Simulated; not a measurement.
# VRe under pressure: fit and missing row

VRe, Cmmm, a = 3.041 Å, b = 4.379 Å, c = 4.247 Å. The structure is a Materials Project entry; whether it is the stable form wasn't checked. The program: PBE, PAW, 420 eV, Γ-centred 16×16×10 mesh on 2 atoms, Gaussian smearing 0.10 eV; no spin polarisation. Cell and atoms are relaxed at each pressure, and no other structure is tried, so the rows at high pressure may lie past a change of phase.

```tsv
V (Å³/atom)	P (GPa)
?	90.01
12.381	49.98
13.119	24.98
13.602	11.98
13.948	4.03
14.092	1.00
14.141	0.01
14.193	-1.02
```

Question: Take V0 = 14.141 Å³/atom, count pressures from its P0 = 0.01 GPa, fit the third-order Birch–Murnaghan form to the other rows, and predict the missing volume.

Answer: With the Eulerian strain f = ½[(V0/V)^(2/3) − 1] and y = (P − P0)/[3f(1 + 2f)^(5/2)], the form is the line y = B0 + 1.5 B0 (B0′ − 4) f. Rows (f, y): 0.04633, 288.1; 0.02564, 286.5; 0.01312, 285.0; 0.00460, 284.7; 0.00116, 282.8; -0.00122, 283.1. Means f = 0.01494, y = 285.03; Σ(Δf)² = 0.001661, ΣΔfΔy = 0.1775; the slope is their ratio. y = 283.4 + 106.8 f GPa, so B0 = 283.4 GPa and B0′ = 4 + 2 × (106.8)/(3 × 283.4) = 4.25. P = 90.01 GPa is met at f = 0.07321 (y = 291.22), so V = V0 (1 + 2f)^(−3/2) = 11.520 Å³/atom. The run gave 11.502 Å³/atom, so the fit is 0.018 Å³/atom too high, 0.67 % of the span of the series, against an rms of 0.0006 Å³/atom on the fitted rows. The row lies outside the fitted range. The points of y bend away from a line: a fourth-order term fitted to them gives P = 90.12 GPa at this row's volume (the line 91.03, the run 90.01).

The mesh isn't the same in all rows (16×16×10, 18×18×10). Spin–orbit coupling is left out, which can shift energies with elements as heavy as these.

Time and hardware: 8 of the runs behind this (inputs of 2 atoms) needed 24 to 72 s of wall time each (median 51 s), on one thread of Arm Neoverse V2 (where recorded). For example: PBE cell relaxation, 72 s. Launch command of the longest: `dft run input.yaml --threads 1 --pin off --max-ram 2560MiB --backend cpu --events-out ev --progress --plain --runs-dir out`. Some hosts were shared with other jobs. The program was a development build.
